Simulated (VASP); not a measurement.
# CdO2 (P-3m1) in VASP: further runs, part 3 of 3

VASP 6.6.1.

**5. Relaxation of cell and atoms, LDA**

INCAR

```
SYSTEM = CdO2
ALGO     = Normal         ! electronic algorithm
EDIFF    = 1E-7           ! SCF threshold, eV
EDIFFG   = -0.005         ! ionic threshold
ENCUT    = 600            ! plane-wave cutoff, eV
IBRION   = 2              ! ionic algorithm
ISIF     = 3              ! what is computed and relaxed
ISMEAR   = -1             ! smearing method
LASPH    = .TRUE.         ! aspherical terms in the spheres
LCHARG   = .FALSE.        ! write CHGCAR
LREAL    = .FALSE.        ! projectors in reciprocal space
LWAVE    = .FALSE.        ! write WAVECAR
NELM     = 80             ! most SCF steps
NSW      = 40             ! ionic steps
PREC     = Accurate       ! precision mode
SIGMA    = 0.05           ! smearing width, eV
```

KPOINTS

```
k-points
0
G
  8 8 6
  0 0 0
```

POSCAR

```
CdO2
1.0
    3.4762295762      0.0000000000      0.0000000000
   -1.7381147881      3.0105031223      0.0000000000
    0.0000000000      0.0000000000      4.1480760000
Cd O
1 2
Direct
    0.0000000000      0.0000000000      0.0000000000
    0.3333333333      0.6666666667      0.2442190000
    0.6666666667      0.3333333333      0.7557810000
```

Potentials or basis: VASP PAW LDA potentials, release 64 (Cd, O).

Started as:

```
$ cat potpaw_LDA.64/Cd/POTCAR potpaw_LDA.64/O/POTCAR > POTCAR
$ mpirun -np 1 vasp_std > vasp.out
```

OUTCAR:

```text
SYSTEM = CdO2
   EDIFF = 1E-7
   EDIFFG = -0.005
   ENCUT = 600
   IBRION = 2
   ISIF = 3
   ISMEAR = -1
   LASPH = .TRUE.
   LREAL = .FALSE.
   NELM = 80
   NSW = 40
   PREC = Accurate

 ion  position               nearest neighbor table
   1  0.000  0.000  0.000-   2 2.25   3 2.25   2 2.25   3 2.25   3 2.25   2 2.25
   2  0.333  0.667  0.244-   1 2.25   1 2.25   1 2.25
   3  0.667  0.333  0.756-   1 2.25   1 2.25   1 2.25

  LATTYP: Found a hexagonal cell.
 ALAT       =     3.4762295762
 C/A-ratio  =     1.1932687152

  Lattice vectors:

 A1 = (   3.4762295762,   0.0000000000,   0.0000000000)
 A2 = (  -1.7381147881,   3.0105031223,   0.0000000000)
 A3 = (   0.0000000000,   0.0000000000,   4.1480760000)

Analysis of symmetry for initial positions (statically):
=====================================================================
 Subroutine PRICEL returns:
 Original cell was already a primitive cell.

 Routine SETGRP: Setting up the symmetry group for a
 hexagonal supercell.

 Subroutine GETGRP returns: Found 12 space group operations
 (whereof 12 operations were pure point group operations)
 out of a pool of 24 trial point group operations.

The static configuration has the point symmetry D_3d.

Analysis of symmetry for dynamics (positions and initial velocities):
=====================================================================
 Subroutine PRICEL returns:
 Original cell was already a primitive cell.

 Routine SETGRP: Setting up the symmetry group for a
 hexagonal supercell.

 Subroutine GETGRP returns: Found 12 space group operations
 (whereof 12 operations were pure point group operations)
 out of a pool of 24 trial point group operations.

The dynamic configuration has the point symmetry D_3d.

 Subroutine INISYM returns: Found 12 space group operations
 (whereof 12 operations are pure point group operations),
 and found     1 'primitive' translations

----------------------------------------------------------------------------------------

                                     Primitive cell

  volume of cell :      43.4104

  direct lattice vectors                    reciprocal lattice vectors
     3.476229576  0.000000000  0.000000000     0.287667997  0.166085196  0.000000000
    -1.738114788  3.010503122  0.000000000     0.000000000  0.332170391  0.000000000
     0.000000000  0.000000000  4.148076000     0.000000000  0.000000000  0.241075622

  length of vectors
     3.476229576  3.476229576  4.148076000     0.332170391  0.332170391  0.241075622

  position of ions in fractional coordinates (direct lattice)
     0.000000000  0.000000000  0.000000000
     0.333333333  0.666666667  0.244219000
     0.666666667  0.333333333  0.755781000

  ion indices of the primitive-cell ions
   primitive index   ion index
                 1           1
                 2           2
                 3           3

----------------------------------------------------------------------------------------

 KPOINTS: k-points

Automatic generation of k-mesh.
 Grid dimensions read from file:
 generate k-points for:    8    8    6

 Generating k-lattice:

  Cartesian coordinates                     Fractional coordinates (reciprocal lattice)
     0.035958500  0.020760649  0.000000000     0.125000000  0.000000000  0.000000000
     0.000000000  0.041521299  0.000000000     0.000000000  0.125000000  0.000000000
     0.000000000  0.000000000  0.040179270     0.000000000  0.000000000  0.166666667

  Length of vectors
     0.041521299  0.041521299  0.040179270

  Shift w.r.t. Gamma in fractional coordinates (k-lattice)
     0.000000000  0.000000000  0.000000000

 Subroutine IBZKPT returns following result:
 ===========================================

 Found     50 irreducible k-points:

 Following reciprocal coordinates:
            Coordinates               Weight
  0.000000  0.000000  0.000000      1.000000
  0.125000  0.000000  0.000000      6.000000
  0.250000  0.000000  0.000000      6.000000
  0.375000 -0.000000  0.000000      6.000000
  0.500000  0.000000  0.000000      3.000000
  0.125000  0.125000  0.000000      6.000000
[... 16 lines left out ...]
 -0.125000  0.500000  0.166667     12.000000
  0.250000  0.250000  0.166667     12.000000
 [... further k-points ...]
   k-points           NKPTS =     50   k-points in BZ     NKDIM =     50   number of bands    NBANDS=     16
   number of dos      NEDOS =    301   number of ions     NIONS =      3
   total plane-waves  NPLWV =  28224
   dimension x,y,z NGX =    28 NGY =   28 NGZ =   36
   dimension x,y,z NGXF=    56 NGYF=   56 NGZF=   72
   ions per type =               1   2
   NGX,Y,Z   is equivalent  to a cutoff of  13.39, 13.39, 14.43 a.u.
   NGXF,Y,Z  is equivalent  to a cutoff of  26.78, 26.78, 28.86 a.u.
 SYSTEM =  CdO2
   PREC   = accura    normal or accurate (medium, high low for compatibility)
   ISTART =      0    job   : 0-new  1-cont  2-samecut
   ICHARG =      2    charge: 1-file 2-atom 10-const
   ISPIN  =      1    spin polarized calculation?
   LNONCOLLINEAR =      F non collinear calculations
   LSORBIT =      F    spin-orbit coupling
   LASPH  =      T    aspherical Exc in radial PAW
   ENCUT  =  600.0 eV  44.10 Ry    6.64 a.u.   6.94  6.94  8.28*2*pi/ulx,y,z
   NELM   =     80;   NELMIN=  2; NELMDL= -5     # of ELM steps
   EDIFF  = 0.1E-06   stopping-criterion for ELM
   LREAL  =      F    real-space projection
   EDIFFG = -.5E-02   stopping-criterion for IOM
   NSW    =     40    number of steps for IOM
   IBRION =      2    ionic relax: 0-MD 1-quasi-New 2-CG
   NFREE  =      1    steps in history (QN), initial steepest desc. (CG)
   ISIF   =      3    stress and relaxation
   ISYM   =      2    0-nonsym 1-usesym 2-fastsym
   POTIM  = 0.5000    time-step for ionic-motion
   TEBEG  =    0.0;   TEEND  =   0.0 temperature during run
   PSTRESS=    0.0 pullay stress
   NELECT =      24.0000    total number of electrons
   NUPDOWN=      -1.0000    fix difference up-down
   EMIN   =  10.00;   EMAX   =-10.00  energy-range for DOS
   EFERMI =   0.00;   METHOD = LEGACY
   ISMEAR =    -1;   SIGMA  =   0.05  broadening in eV -4-tet -1-fermi 0-gaus
   EFERMI_NEDOS =   21; number of points for ismear=-14 and -15
   IALGO  =     38    algorithm
   IMIX   =      4    mixing-type and parameters
     AMIX     =   0.40;   BMIX     =  1.00
     AMIX_MAG =   1.60;   BMIX_MAG =  1.00
  volume/ion in A,a.u.               =      14.47        97.65
  Fermi-wavevector in a.u.,A,eV,Ry     =   1.343632  2.539097 24.563255  1.805348
  Thomas-Fermi vector in A             =   2.471691
   LORBIT       =      0    0 simple, 1 ext, 2 COOP (PROOUT), +10 PAW based schemes
   GGA     = CA    functional components
   LHFCALC =     F    Hartree Fock is set to
   AEXX    =    0.0000 exact exchange contribution
   IVDW    =     0    specifies the selected vdW correction
   LEPSILON=     F    determine dielectric tensor
   LRPA    =     F    only Hartree local field effects (RPA)
 conjugate gradient relaxation of ions
 non-spin polarized calculation
  energy-cutoff  :      600.00
  volume of cell :       43.41
 maximum number of plane-waves:      1475
   NGX = 13   NGY = 13   NGZ = 17

--------------------------------------- Ionic step        1  -------------------------------------------

 number of electron      23.9999999 magnetization

 Free energy of the ion-electron system (eV)
  ---------------------------------------------------
  ext. energy  EPLUGINS =         0.00000000
  ---------------------------------------------------
  free energy    TOTEN  =       -12.38260751 eV

  energy without entropy =      -12.34128985  energy(sigma->0) =      -12.36194868

 E-fermi :  -0.8458     XC(G=0): -10.7412

 val. band max:       -0.8460812415   @ k =   0.0000   0.1250   0.3333
 cond. band min:      -0.8450228813   @ k =   0.0000   0.2500   0.1667
 fundamental gap:      0.0010583602
 Fermi energy:        -0.8457583367

 k-point     1 :       0.0000    0.0000    0.0000
  band No.  band energies     occupation
      1     -17.7276      2.00000
      2     -16.2307      2.00000
      3      -8.1083      2.00000
      4      -8.1083      2.00000
      5      -7.7297      2.00000
      6      -7.1156      2.00000
[... 551 lines left out ...]
  FREE ENERGIE OF THE ION-ELECTRON SYSTEM (eV)
  ---------------------------------------------------
  free  energy   TOTEN  =       -12.6486479808 eV

  energy  without entropy=      -12.6138984389  energy(sigma->0) =      -12.63127321

[... ionic steps 4 to 14 ...]

--------------------------------------- Ionic step       15  -------------------------------------------

 number of electron      23.9999998 magnetization

------------------------ aborting loop because EDIFF is reached ----------------------------------------
[... 69 lines left out ...]
--------------------------------------- Ionic step       17  -------------------------------------------

 number of electron      23.9999997 magnetization

 Free energy of the ion-electron system (eV)
  ---------------------------------------------------
  ext. energy  EPLUGINS =         0.00000000
  ---------------------------------------------------
  free energy    TOTEN  =       -12.87554208 eV

  energy without entropy =      -12.85385612  energy(sigma->0) =      -12.86469910

 E-fermi :   1.4938     XC(G=0): -12.2199

 val. band max:        1.4922094328   @ k =   0.1250   0.0000   0.1667
 cond. band min:       1.5212781512   @ k =   0.3750  -0.0000   0.3333
 fundamental gap:      0.0290687184
 Fermi energy:         1.4938143958

 k-point     1 :       0.0000    0.0000    0.0000
  band No.  band energies     occupation
      1     -16.8096      2.00000
      2     -14.0364      2.00000
      3      -6.4944      2.00000
      4      -6.4944      2.00000
      5      -6.2773      2.00000
      6      -5.1410      2.00000
[... 477 lines left out ...]
  FREE ENERGIE OF THE ION-ELECTRON SYSTEM (eV)
  ---------------------------------------------------
  free  energy   TOTEN  =       -12.8755420804 eV

  energy  without entropy=      -12.8538561239  energy(sigma->0) =      -12.86469910

 reached required accuracy - stopping structural energy minimisation
```

Run time: 4.7 min. Hardware: 1 thread of Intel Xeon Platinum 8488C (Sapphire Rapids), shared host; peak memory 0.19 GiB.

Results:

```yaml
Free_energy: -12.8755 eV
Relaxed_volume: 11.29 Å³/atom
Relaxed_cell: a = 3.330 Å, b = 3.330 Å, c = 3.527 Å, α = 90.00°, β = 90.00°, γ = 120.00°
Space_group_after_relaxing_to_0.05_Å: P-3m1 (No. 164)
Energy_gained_by_relaxing: 164.3 meV/atom
Ionic_steps: 17
Pressure_after_relaxing: 0.0 GPa
Band_gap_on_the_k_mesh: none (metal or under the smearing width)
```

The path:
```tsv
step	energy change (eV)	largest force (eV/Å)	pressure (GPa)	volume (Å³)
1	0.0000	0.3635	-13.56	43.41
2	-0.2162	0.9788	7.63	36.16
3	-0.2660	0.5160	-0.67	38.08
4	-0.3107	0.5502	-0.60	37.37
5	-0.4326	0.5396	0.60	35.24
6	-0.3600	0.1174	10.90	30.93
7	-0.4677	0.4792	3.34	33.71
8	-0.4695	0.3560	4.71	32.99
9	-0.4724	0.1910	-2.41	33.87
10	-0.4832	0.0562	0.77	33.45
11	-0.4880	0.0474	0.35	33.62
12	-0.4924	0.0255	-0.55	34.02
13	-0.4926	0.0514	0.53	33.81
14	-0.4927	0.0409	0.08	33.89
15	-0.4929	0.0186	0.02	33.89
16	-0.4929	0.0015	-0.03	33.88
17	-0.4929	0.0019	0.03	33.86
```

Final structure:
```
Cd O
1.0
     3.32985    0.00000    0.00000
    -1.66492    2.88373    0.00000
     0.00000    0.00000    3.52666
Cd O
1 2
Direct
  0.00000 0.00000 0.00000
  0.33333 0.66667 0.28779
  0.66667 0.33333 0.71221
```

Levels at points of the mesh, in eV from the Fermi level:
| k point | band 8 | band 9 | band 10 | band 11 | band 12 | band 13 | band 14 | band 15 | band 16 |
| --- | --- | --- | --- | --- | --- | --- | --- | --- | --- |
| (0.00, 0.00, 0.00) | -2.63 | -1.20 | -1.20 | -0.60 | -0.60 | -0.07 | 3.46 | 8.98 | 13.93 |
| (0.50, 0.00, 0.00) | -4.11 | -3.50 | -2.61 | -2.11 | -0.48 | 0.62 | 7.58 | 9.39 | 12.90 |
| (0.00, 0.00, 0.50) | -2.50 | -2.43 | -2.03 | -2.03 | 0.38 | 0.38 | 6.95 | 7.23 | 14.30 |
| (0.50, 0.00, 0.50) | -5.05 | -3.74 | -1.92 | -0.90 | -0.79 | -0.07 | 8.02 | 8.22 | 11.62 |

Caveat: the volume moved by over 15 % at a fixed basis, so the end points are rough.

**6. Relaxation of cell and atoms, PBEsol**

INCAR

```
ALGO     = Fast           # electronic algorithm
EDIFF    = 1E-6           # SCF threshold, eV
EDIFFG   = -0.005         # ionic threshold
ENCUT    = 600            # plane-wave cutoff, eV
GGA      = PS             # functional
IBRION   = 2              # ionic algorithm
ISIF     = 3              # what is computed and relaxed
ISMEAR   = -1             # smearing method
LASPH    = True           # aspherical terms in the spheres
LCHARG   = False          # write CHGCAR
LREAL    = False          # projectors in reciprocal space
LWAVE    = False          # write WAVECAR
NELM     = 80             # most SCF steps
NSW      = 60             # ionic steps
PREC     = Accurate       # precision mode
SIGMA    = 0.05           # smearing width, eV
```

KPOINTS

```
k-points
0
Gamma
  8 8 6
```

POSCAR is that of step 5.

Potentials or basis: VASP PAW PBE potentials, release 64 (Cd, O).

Started as:

```
$ cat potpaw_PBE.64/Cd/POTCAR potpaw_PBE.64/O/POTCAR > POTCAR
$ mpirun -np 1 vasp_std > vasp.out
```

It took 4.3 min on 1 thread of Intel Xeon Platinum 8488C (Sapphire Rapids), shared host; peak memory 0.21 GiB.

It converged, with:

* Free energy: -11.5787 eV
* Relaxed volume: 11.79 Å³/atom
* Relaxed cell: a = 3.370 Å, b = 3.370 Å, c = 3.596 Å, α = 90.00°, β = 90.00°, γ = 120.00°
* Space group after relaxing (to 0.05 Å): P-3m1 (No. 164)
* Energy gained by relaxing: 98.5 meV/atom
* Ionic steps: 17
* Pressure after relaxing: 0.0 GPa
* Band gap on the k mesh: none (metal or under the smearing width)

Forces on the atoms (eV/Å):
```
Cd   0.000  0.000  0.000
O    0.000  0.000 -0.002
O    0.000  0.000  0.002
```

The path:
```tsv
step	energy change (eV)	largest force (eV/Å)	pressure (GPa)	volume (Å³)
1	0.0000	0.1981	-9.42	43.41
2	-0.1187	0.6453	3.38	38.28
3	-0.1320	0.4207	-0.38	39.40
4	-0.1603	0.4418	-0.35	38.81
5	-0.2399	0.4385	0.32	37.03
6	-0.2546	0.0297	5.53	33.46
7	-0.2821	0.3314	2.36	35.21
8	-0.2838	0.2759	2.92	34.82
9	-0.2690	0.2775	-4.42	36.13
10	-0.2926	0.0540	-0.12	35.30
11	-0.2946	0.0192	0.01	35.28
12	-0.2954	0.0181	0.11	35.26
13	-0.2955	0.0156	-0.08	35.34
14	-0.2955	0.0152	-0.10	35.36
15	-0.2955	0.0137	-0.23	35.40
16	-0.2955	0.0139	-0.18	35.37
17	-0.2955	0.0021	-0.04	35.37
```

Final structure:
```cif
data_structure
_symmetry_space_group_name_H-M 'P 1'
_symmetry_Int_Tables_number 1
_cell_length_a 3.3701
_cell_length_b 3.3701
_cell_length_c 3.5956
_cell_angle_alpha 90.000
_cell_angle_beta 90.000
_cell_angle_gamma 120.000
_cell_volume 35.37
loop_
_atom_site_label
_atom_site_type_symbol
_atom_site_fract_x
_atom_site_fract_y
_atom_site_fract_z
_atom_site_occupancy
Cd1 Cd 0.00000 0.00000 0.00000 1
O1 O 0.33333 0.66667 0.28503 1
O2 O 0.66667 0.33333 0.71497 1
```

Levels at points of the mesh, in eV from the Fermi level:
| k point | band 9 | band 10 | band 11 | band 12 | band 13 | band 14 | band 15 | band 16 |
| --- | --- | --- | --- | --- | --- | --- | --- | --- |
| (0.00, 0.00, 0.00) | -1.10 | -1.10 | -0.54 | -0.54 | -0.02 | 3.30 | 9.01 | 13.87 |
| (0.50, 0.00, 0.00) | -3.23 | -2.40 | -2.03 | -0.43 | 0.58 | 7.45 | 9.25 | 12.83 |
| (0.00, 0.00, 0.50) | -2.24 | -1.84 | -1.84 | 0.34 | 0.34 | 6.69 | 7.15 | 14.20 |
| (0.50, 0.00, 0.50) | -3.61 | -1.81 | -0.81 | -0.71 | -0.06 | 7.84 | 8.25 | 11.45 |

Caveat: the volume moved by over 15 % at a fixed basis, so the end points are rough; the PAW data sets were made with another functional, which shifts forces and pressure a little.

**7. Summary**

```tsv
task	level	potentials or basis	cell	k mesh	cutoff (eV)	smearing	ladder	mesh quality	gap on the mesh (eV)	pressure (GPa)	relaxed volume (Å³/atom)	largest force (eV/Å)
relaxation of cell and atoms	r2SCAN	VASP PAW PBE potentials, release 64 (Cd, O)	relaxed	8 × 8 × 6	600	fermi-dirac 0.05 eV	gaps	not flagged	none	0.0	12.00	0.01
single point	PBE	VASP PAW PBE potentials, release 64 (Cd_GW, O_GW)	as given	4 × 4 × 3	500	gaussian 0.02 eV	-	coarse	none	-6.1	-	0.09
relaxation of cell and atoms	LDA	VASP PAW LDA potentials, release 64 (Cd, O)	relaxed	8 × 8 × 6	600	fermi-dirac 0.05 eV	gaps	not flagged	none	0.0	11.29	-
relaxation of cell and atoms	PBEsol	VASP PAW PBE potentials, release 64 (Cd, O)	relaxed	8 × 8 × 6	600	fermi-dirac 0.05 eV	gaps	not flagged	none	0.0	11.79	-
```

Alike in all rows: no spin polarisation.

Caveats: some runs use coarse meshes; the volume moved by over 15 % at a fixed basis, so the end points are rough (some runs); the PAW data sets were made with another functional, which shifts forces and pressure a little (some runs); the cutoff is under 1.25 times the usual one of these potentials, so pressure, stress and relaxed cells hold a basis-set (Pulay) error (some runs).

Total energies depend on the potentials used, so only differences within one code and one set of settings carry meaning.
